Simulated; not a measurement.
The system is PbO (Litharge).

```
Pb O
1.0
     3.99000    0.00000    0.00000
     0.00000    3.99000    0.00000
     0.00000    0.00000    5.01000
Pb O
2 2
Direct
  0.50000 0.00000 0.76000
  0.00000 0.50000 0.24000
  0.50000 0.50000 0.00000
  0.00000 0.00000 0.00000
```

| Quantity | Value |
| --- | --- |
| Program | unnamed code |
| Task | relaxation of cell and atoms |
| Functional | r2SCAN |
| Potentials or basis | all-electron LAPW, scalar-relativistic |
| Basis error allowed | 0.002 eV/atom |
| k mesh | 5 × 5 × 5 |
| Occupations | fermi-dirac, width 0.05 eV |
| Spin | no spin polarisation |

At the start: volume 19.94 Å³/atom.

Question: Where does the relaxation end?

Answer: Over 6 steps the energy falls by 6.3 meV/atom and the volume is 21.13 Å³/atom (+6.0 %); space group P4/nmm (No. 129, to 0.05 Å).

Step by step:
```tsv
step	energy change (eV)	largest force (eV/Å)	volume (Å³)
1	0.0000	0.4001	79.76
2	-0.0180	0.0035	81.98
3	-0.0217	0.0321	83.06
4	-0.0247	0.0132	84.47
5	-0.0249	0.0066	84.53
6	-0.0251	0.0067	84.53
```

Final structure:
```xyz
4
Lattice="3.9873 0.0000 0.0000 0.0000 3.9873 0.0000 0.0000 0.0000 5.3166" Properties=species:S:1:pos:R:3 pbc="T T T"
Pb    1.9937    0.0000    4.1290
Pb    0.0000    1.9937    1.1877
O     1.9937    1.9937    0.0000
O     0.0000    0.0000    0.0000
```

Run time: the r2SCAN cell relaxation behind this (4 atoms in its input) took 1.8 min of wall time on 2 threads of Arm Neoverse V2, with a peak memory of 0.56 GiB. The command was `dft run input.yaml --threads 2 --pin off --max-ram 6144MiB --backend cpu --events-out ev --progress --plain --runs-dir out`. The host was shared with other jobs. The program was a development build.
